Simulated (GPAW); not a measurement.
Crystal: In.

```
In
1.0
     3.33548    0.00000    0.00000
    -1.66774    2.88861    0.00000
     0.00000    0.00000    5.50914
In
2
Direct
  0.66667 0.33333 0.75000
  0.33333 0.66667 0.25000
```

This isn't the form of In at room conditions, which is tetragonal.

```yaml
Program: GPAW 26.7.0
Task: relaxation of cell and atoms
Functional: PBEsol
Potentials_or_basis: PAW data sets generated in the run's folder for this functional
Cutoff: 600 eV
Basis: pw
k_mesh: 7 × 7 × 4
Occupations: fermi-dirac, width 0.05 eV
Spin: no spin polarisation
```

At the start: pressure -2.1 GPa; volume 26.54 Å³/atom.

Task: Where does the relaxation end?

Result: Over 4 steps the energy falls by 9.3 meV/atom and the volume is 25.23 Å³/atom (-4.9 %); space group P6_3/mmc (No. 194, to 0.05 Å).

Step by step:
```
step  energy change (eV)  largest force (eV/Å)  pressure (GPa)  volume (Å³)
   1              0.0000                0.0000           -2.06        53.08
   2             -0.0049                0.0000           -1.81        52.69
   3             -0.0180                0.0000            0.34        50.08
   4             -0.0186                0.0000           -0.03        50.46
```

Final structure:
```
In
1.0
     3.28962    0.00000    0.00000
    -1.64481    2.84890    0.00000
     0.00000    0.00000    5.38453
In
2
Cartesian
  1.6448 0.9496 4.0384
  0.0000 1.8993 1.3461
```

Caveat: the real-space grid changes only in steps as the cell moves.

Cost: the PBEsol cell relaxation behind this (2 atoms in its input) needed 61 s (wall time) on one thread of Arm Neoverse V1. The host was shared, so the time is rough.
